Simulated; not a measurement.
**C: a listed cell, distorted in several ways**

How do energy, forces, pressure and gap of C change under random distortions, further strains and shifts, swapped elements? Each case is one self-consistent run.

Program: an electronic-structure code. Level of theory: DFT PBE, scalar-relativistic, plane waves, PAW. These are calculated values, not measurements.

2 further runs of the same task are left out: 1 that didn't finish, 1 set aside as unsound or not needed.

### 1 Starting point

Symmetry: Fd-3m, No. 227, cubic system. The conventional cell has a = 3.567 Å, b = 3.567 Å, c = 3.567 Å, α = 90.00°, β = 90.00°, γ = 90.00°. C (site symmetry -43m) has 4 C at 1.54 Å as nearest neighbours.

Structure file:

```cif
data_structure
_symmetry_space_group_name_H-M 'P 1'
_symmetry_Int_Tables_number 1
_cell_length_a 2.5221
_cell_length_b 2.5221
_cell_length_c 2.5221
_cell_angle_alpha 60.000
_cell_angle_beta 60.000
_cell_angle_gamma 60.000
_cell_volume 11.34
loop_
_atom_site_label
_atom_site_type_symbol
_atom_site_fract_x
_atom_site_fract_y
_atom_site_fract_z
_atom_site_occupancy
C1 C 0.50000 0.50000 0.50000 1
C2 C 0.75000 0.75000 0.75000 1
```

The structure comes from the Crystallography Open Database.

### 2 A distortion of lower symmetry

The change: strain xx, yy, zz, yz, xz, xy = +2.7, +2.7, +2.7, -0.3, -1.0, +0.3 %; atoms moved by 0.25 Å root mean square, at most 0.25 Å.

Contents of input.yaml:

```yaml
crystal:
  lattice:
    - [-0.011913112, 1.825256398, 1.825185062]
    - [1.81327195, 0.0, 1.81327195]
    - [1.837026838, 1.837098174, -0.023754888]
  atoms:
    - { symbol: C, position: [0.621331864, 0.4614856606, 0.4556968147] }
    - { symbol: C, position: [0.628668136, 0.7885143394, 0.7943031853] }
basis:
  ecutwfc: 420
kpoints:
  mp_grid: { grid: [12, 12, 12] }
hamiltonian:
  xc: pbe
scf:
  occupations: { method: gaussian, width: 0.02 }
output:
  forces: true
  stress: true
  eigenvalues: true
  populations: true
```

Started as:

```console
dft run input.yaml --threads 1 --pin off --max-ram 1331MiB --backend cpu --events-out ev --progress --plain --runs-dir out
```

The log of the run, cut to the lines that bear on the results:

```text
Warning: RAYON_NUM_THREADS=1 ignored (pool sized by the plan → 1); use --threads N
[...]
Pseudopotentials: kind: paw
Pseudopotential: C, paw, valence charge 4, recommended cutoff 420 eV (normal), C.paw
Functional definition: PBE
[...]
Crystal: 2 atoms, lattice volume = 12.278 Å³
Basis set: ecut = 420 eV, 259 PW (Γ), exchange–correlation on 36×36×36 points (8 copies of the dense FFT grid, shifted against one another)
Bands: 8, of which v1, the nominal top of the filled ones, is band 4 counted from 1 (3 counted from 0)
Symmetry: 4 space group operations
Space group: C2/m (ITA 12), of the structure as read, at distance tolerance 2.3e-5 Å
k-points: 476 of 1728
[...]
SCF iter   1: F=—  HF=-499.953180 eV  |F-HF|=—  |Δ(HF+E_count)|=         —  Δρ=6.19e-3  dr2=2.27e-3  ethr=1.77e-3  ⟨swp⟩=5.1  Hψ=24603  notcnv=0
[...]
SCF iter   6: F=-499.952480 eV  HF=-499.952480 eV  |F-HF|=4.50e-11  |Δ(HF+E_count)|=   6.14e-9  Δρ=1.15e-6  dr2=1.48e-10  ethr=2.76e-10  ⟨swp⟩=1.7  Hψ=11863  notcnv=0
[...]
SCF converged after 6 iterations
Free energy (F): -499.952480 eV
[...]
E sigma→0 (E₀):  -499.952438 eV
Entropy (-TS):   -0.000085 eV (-0.043 meV/atom)
Fermi energy:    13.858633 eV
[...]
--- Forces (eV/Å), atoms counted from 1 ---
  atom   1  C      1.70464448    -1.12451646    -1.70464448
  atom   2  C     -1.70464448     1.12451646     1.70464448
[...]
--- Stress (GPa, compression-positive) ---
        0.191919     -60.092557     -49.505596
      -60.092557      -7.362775      60.092557
      -49.505596      60.092557       0.191919
  P = ⅓ Tr σ = -2.3263 GPa (-23.263 kbar)
--- Band table (eV; the first three rows and the last of 476) ---
  k-point 0: bands = ["-8.6301", "9.1017", "9.6742", "12.7896", "19.5217", "19.6528", "19.7921", "22.9136"]
[...]
--- Löwdin populations: 2 sites ---
  site symbol       q [e]
     0      C      3.9809
     1      C      3.9809
  spilling = 0.004776 (of n_electrons = 8.000000)
```

It took 2.2 s on 1 thread of an x86-64 CPU, shared host; peak memory 0.5 GiB.

Site by site:

| atom | Löwdin electrons |
| --- | --- |
| C1 | 3.98 |
| C2 | 3.98 |

### 3 A further run, with the input changed

input.yaml: that of step 2 with these lines changed.

```diff
@@ -15,7 +15,7 @@
 scf:
-  occupations: { method: gaussian, width: 0.02 }
+  occupations: { method: fixed }
+  max_iter: 75
 output:
   forces: true
+  eigenvalues: true
   stress: true
-  eigenvalues: true
-  populations: true
```

Started as:

```console
dft run input.yaml --threads 1 --pin off --max-ram 1331MiB --backend cpu --events-out ev --progress --plain --runs-dir out
```

The log of the run, cut to the lines that bear on the results:

```text
Warning: RAYON_NUM_THREADS=1 ignored (pool sized by the plan → 1); use --threads N
[...]
[... 3 set-up lines as earlier in the session ...]
[...]
Crystal: 2 atoms, lattice volume = 12.278 Å³
Basis set: ecut = 420 eV, 259 PW (Γ), exchange–correlation on 36×36×36 points (8 copies of the dense FFT grid, shifted against one another)
Bands: 8, of which v1, the nominal top of the filled ones, is band 4 counted from 1 (3 counted from 0)
[... 2 set-up lines as earlier in the session ...]
k-points: 476 of 1728
[...]
SCF iter   1: F=—  HF=-499.947654 eV  |F-HF|=—  |Δ(HF+E_count)|=         —  Δρ=6.57e-3  dr2=2.82e-3  ethr=1.77e-3  ⟨swp⟩=3.9  Hψ=22190  notcnv=0  defer=892
[...]
SCF iter   6: F=-499.946736 eV  HF=-499.946736 eV  |F-HF|=3.07e-12  |Δ(HF+E_count)|=   1.50e-9  Δρ=5.21e-7  dr2=1.82e-11  ethr=1.92e-11  ⟨swp⟩=3.3  Hψ=18183  notcnv=0
[...]
SCF converged after 6 iterations
Free energy (F): -499.946736 eV
[...]
E sigma→0 (E₀):  -499.946736 eV
Fermi energy:    14.027043 eV
[...]
--- Forces (eV/Å), atoms counted from 1 ---
  atom   1  C      1.81814525    -1.04891172    -1.81814525
  atom   2  C     -1.81814525     1.04891172     1.81814525
[...]
--- Stress (GPa, compression-positive) ---
       -0.414476     -61.500246     -48.796467
      -61.500246      -4.601705      61.500246
      -48.796467      61.500246      -0.414476
  P = ⅓ Tr σ = -1.8102 GPa (-18.102 kbar)
--- Band table (eV; the first three rows and the last of 476) ---
  k-point 0: bands = ["-8.6248", "9.1078", "9.6857", "12.7958", "19.5290", "19.6571", "19.7992", "22.9227"]
[...]
```

It took 2.1 s on 1 thread of an x86-64 CPU, shared host; peak memory 0.48 GiB.

### 4 Can this result be trusted?

This run ends as converged, with warnings (band overlap at count, metallic iterate). Convergence says nothing about whether the input makes sense.

Look at the input: scf.occupations.method is fixed; scf.occupations.width is missing. What could go wrong: fixed occupations where they can't hold. It still converged here, which does not make the setting sound.

To undo it: set scf.occupations.method to gaussian and scf.occupations.width to 0.02.

| run | ending | energy change | pressure (GPa) | gap (eV) | force (eV/Å) | cycles | time |
| --- | --- | --- | --- | --- | --- | --- | --- |
| step 2 | converged | 0 | -2.3 | 0.00 | 2.66 | 6 | 2.2 s |
| altered | converged | +2.9 meV/atom (σ→0) | -1.8 | 0.00 | 2.78 | 6 | 2.1 s |

Changing the smearing moves the energy by +2.9 meV/atom (σ→0 values), and the pressure goes from -2.3 to -1.8 GPa and the largest force goes from 2.66 to 2.78 eV/Å.

### 5 A random distortion, cell strained

The change: strain xx, yy, zz, yz, xz, xy = +5.0, +5.0, +4.6, -1.0, +0.3, -0.1 %; atoms moved by 0.06 Å root mean square, at most 0.06 Å.

Contents of input.yaml:

```yaml
crystal:
  lattice:
    - [0.004494168, 1.855074846, 1.84795908]
    - [1.879097244, -0.01952823, 1.871981478]
    - [1.871214616, 1.871214616, -0.011645602]
  atoms:
    - { symbol: C, position: [0.5083183806, 0.4828613884, 0.5235140742] }
    - { symbol: C, position: [0.7416816194, 0.7671386116, 0.7264859258] }
basis:
  ecutwfc: 420
kpoints:
  mp_grid: { grid: [12, 12, 12] }
hamiltonian:
  xc: pbe
scf:
  occupations: { method: gaussian, width: 0.02 }
output:
  forces: true
  stress: true
  eigenvalues: true
```

Started as:

```console
dft run input.yaml --threads 1 --pin off --max-ram 1331MiB --backend cpu --events-out ev --progress --plain --runs-dir out
```

The log of the run, cut to the lines that bear on the results:

```text
Warning: RAYON_NUM_THREADS=1 ignored (pool sized by the plan → 1); use --threads N
[...]
[... 3 set-up lines as earlier in the session ...]
[...]
Crystal: 2 atoms, lattice volume = 13.088 Å³
Basis set: ecut = 420 eV, 259 PW (Γ), exchange–correlation on 36×36×36 points (8 copies of the dense FFT grid, shifted against one another)
Bands: 8, of which v1, the nominal top of the filled ones, is band 4 counted from 1 (3 counted from 0)
Symmetry: 2 space group operations
Space group: P-1 (ITA 2), of the structure as read, at distance tolerance 2.4e-5 Å
k-points: 868 of 1728
[...]
SCF iter   1: F=—  HF=-501.125432 eV  |F-HF|=—  |Δ(HF+E_count)|=         —  Δρ=3.21e-3  dr2=8.53e-4  ethr=1.77e-3  ⟨swp⟩=5.1  Hψ=44782  notcnv=0
[...]
SCF iter   6: F=-501.125252 eV  HF=-501.125252 eV  |F-HF|=2.61e-12  |Δ(HF+E_count)|=  9.26e-10  Δρ=2.03e-7  dr2=3.50e-12  ethr=6.11e-12  ⟨swp⟩=1.1  Hψ=20781  notcnv=0
[...]
SCF converged after 6 iterations
Free energy (F): -501.125252 eV
[...]
E sigma→0 (E₀):  -501.125252 eV
Fermi energy:    13.547109 eV
[...]
--- Forces (eV/Å), atoms counted from 1 ---
  atom   1  C     -0.29867152    -3.14366698     0.60437724
  atom   2  C      0.29867152     3.14366698    -0.60437724
[...]
--- Stress (GPa, compression-positive) ---
      -43.936925       4.988404      -8.877729
        4.988404     -44.296393       4.956137
       -8.877729       4.956136     -40.755127
  P = ⅓ Tr σ = -42.9961 GPa (-429.961 kbar)
--- Band table (eV; the first three rows and the last of 868) ---
  k-point 0: bands = ["-8.8048", "9.2817", "10.8435", "12.6643", "14.5336", "16.1496", "17.4677", "21.0332"]
[...]
```

Run time: 3.1 s. Hardware: 1 thread of an x86-64 CPU, shared host; peak memory 0.55 GiB.

Sizes of the forces (eV/Å): C1 3.22, C2 3.22.

### 6 Substitution of an element, cell strained: C → Ge, first probe

The change: Ge takes all sites of C, and lengths are scaled by 1.347 as a first guess of the size; strain xx, yy, zz, yz, xz, xy = +1.9, +1.9, +1.9, +0.0, +0.0, +0.0 %.

Contents of input.yaml:

```yaml
crystal:
  lattice:
    - [0.0, 2.4495610988, 2.4495610988]
    - [2.4495610988, 0.0, 2.4495610988]
    - [2.4495610988, 2.4495610988, 0.0]
  atoms:
    - { symbol: Ge, position: [0.5, 0.5, 0.5] }
    - { symbol: Ge, position: [0.75, 0.75, 0.75] }
basis:
  ecutwfc: 420
kpoints:
  mp_grid: { grid: [6, 6, 6] }
hamiltonian:
  xc: pbe
scf:
  occupations: { method: gaussian, width: 0.1 }
output:
  forces: true
  stress: true
  eigenvalues: true
```

Started as:

```console
dft run input.yaml --threads 1 --pin off --max-ram 1331MiB --backend cpu --events-out ev --progress --plain --runs-dir out
```

The log of the run, cut to the lines that bear on the results:

```text
Warning: RAYON_NUM_THREADS=1 ignored (pool sized by the plan → 1); use --threads N
[...]
[... 1 set-up line as earlier in the session ...]
Pseudopotential: Ge, paw, valence charge 14, recommended cutoff 420 eV (normal), Ge.paw
[... 1 set-up line as earlier in the session ...]
[...]
Crystal: 2 atoms, lattice volume = 29.396 Å³
Basis set: ecut = 420 eV, 561 PW (Γ), exchange–correlation on 48×48×48 points (8 copies of the dense FFT grid, shifted against one another)
Bands: 18, of which v1, the nominal top of the filled ones, is band 14 counted from 1 (13 counted from 0)
Symmetry: 48 space group operations
Space group: Fd-3m (ITA 227), of the structure as read, at distance tolerance 3.1e-5 Å
k-points: 16 of 216
[...]
SCF iter   1: F=—  HF=-8586.669631 eV  |F-HF|=—  |Δ(HF+E_count)|=         —  Δρ=2.82e-3  dr2=3.26e-3  ethr=1.77e-3  ⟨swp⟩=5.2  Hψ=1287  notcnv=0
[...]
SCF iter   6: F=-8586.669465 eV  HF=-8586.669465 eV  |F-HF|=2.46e-9  |Δ(HF+E_count)|=   6.40e-8  Δρ=6.69e-6  dr2=6.70e-9  ethr=3.57e-10  ⟨swp⟩=4.6  Hψ=992  notcnv=0
[...]
SCF converged after 6 iterations
Free energy (F): -8586.669465 eV
[...]
E sigma→0 (E₀):  -8586.668242 eV
Entropy (-TS):   -0.002446 eV (-1.223 meV/atom)
Fermi energy:    15.620058 eV
[...]
--- Forces (eV/Å), atoms counted from 1 ---
  atom   1  Ge     0.00000000     0.00000000     0.00000000
  atom   2  Ge     0.00000000     0.00000000     0.00000000
[...]
--- Stress (GPa, compression-positive) ---
       88.437608       0.000000       0.000000
       -0.000000      88.437608      -0.000000
        0.000000       0.000000      88.437608
  P = ⅓ Tr σ = 88.4376 GPa (884.376 kbar)
--- Band table (eV; the first three rows and the last of 16) ---
  k-point 0: bands = ["-10.3426", "-10.3426", "-10.3426", "-10.2618", "-10.2618", "-9.6653", "-9.6653", "-9.6653", "-9.5592", "-9.5592", "-1.1507", "15.8619", "15.8619", "15.8619", "18.3633", "18.3633", "18.3633", "20.3085"]
[...]
```

It took 0.39 s on 1 thread of an x86-64 CPU, shared host; peak memory 0.44 GiB.

### 7 One element swapped, cell strained: C → Ge

input.yaml: that of step 6 with these lines changed.

```diff
@@ -11,3 +11,3 @@
 kpoints:
-  mp_grid: { grid: [6, 6, 6] }
+  mp_grid: { grid: [14, 14, 14] }
 hamiltonian:
```

Started as:

```console
dft run input.yaml --threads 1 --pin off --max-ram 1331MiB --backend cpu --events-out ev --progress --plain --runs-dir out
```

The log of the run, cut to the lines that bear on the results:

```text
Warning: RAYON_NUM_THREADS=1 ignored (pool sized by the plan → 1); use --threads N
[...]
[... 3 set-up lines as earlier in the session ...]
[...]
Crystal: 2 atoms, lattice volume = 29.396 Å³
Basis set: ecut = 420 eV, 561 PW (Γ), exchange–correlation on 48×48×48 points (8 copies of the dense FFT grid, shifted against one another)
Bands: 18, of which v1, the nominal top of the filled ones, is band 14 counted from 1 (13 counted from 0)
[... 2 set-up lines as earlier in the session ...]
k-points: 104 of 2744
[...]
SCF iter   1: F=—  HF=-8586.709100 eV  |F-HF|=—  |Δ(HF+E_count)|=         —  Δρ=2.82e-3  dr2=3.09e-3  ethr=1.77e-3  ⟨swp⟩=5.2  Hψ=8456  notcnv=0
[...]
SCF iter   6: F=-8586.708952 eV  HF=-8586.708952 eV  |F-HF|=1.68e-7  |Δ(HF+E_count)|=   2.71e-6  Δρ=1.70e-5  dr2=4.08e-8  ethr=3.57e-10  ⟨swp⟩=3.1  Hψ=7681  notcnv=0
[...]
SCF converged after 6 iterations
Free energy (F): -8586.708952 eV
[...]
E sigma→0 (E₀):  -8586.708412 eV
Entropy (-TS):   -0.001082 eV (-0.541 meV/atom)
Fermi energy:    15.641560 eV
[...]
--- Forces (eV/Å), atoms counted from 1 ---
  atom   1  Ge     0.00000000    -0.00000000     0.00000000
  atom   2  Ge     0.00000000    -0.00000000     0.00000000
[...]
--- Stress (GPa, compression-positive) ---
       88.502115      -0.000000       0.000000
       -0.000000      88.502115       0.000000
        0.000000       0.000000      88.502115
  P = ⅓ Tr σ = 88.5021 GPa (885.021 kbar)
--- Band table (eV; the first three rows and the last of 104) ---
  k-point 0: bands = ["-10.3428", "-10.3428", "-10.3428", "-10.2620", "-10.2620", "-9.6655", "-9.6655", "-9.6655", "-9.5593", "-9.5593", "-1.1519", "15.8606", "15.8606", "15.8606", "18.3631", "18.3631", "18.3631", "20.3071"]
[...]
```

It took 1.4 s on 1 thread of an x86-64 CPU, shared host; peak memory 0.5 GiB.

### 8 Summary of results

```
step                                        case  energy (meV/atom)  pressure (GPa)  largest force (eV/Å)  gap on the mesh (eV)
   2              a distortion of lower symmetry               +0.0            -2.3                  2.66                  0.00
   5          a random distortion, cell strained             -586.4           -43.0                  3.22                  1.77
   7  one element swapped, cell strained: C → Ge                n/a            88.5                  0.00                  0.00
```

Energies are counted from step 2, with the smearing taken to zero. Other atoms or functionals have another zero of energy (n/a). A gap of 0.00 means none on the mesh at this level.

In words: Among the distorted cells of the listed formula and level the largest force, 3.22 eV/Å, comes in step 5, shared by 2 atoms. Among the distorted cells of the listed formula and level the gap runs from none (metal) to 1.77 eV.

The gaps are Kohn-Sham values of a semilocal functional, not quasiparticle or optical gaps. Such gaps usually fall short of the measured ones.
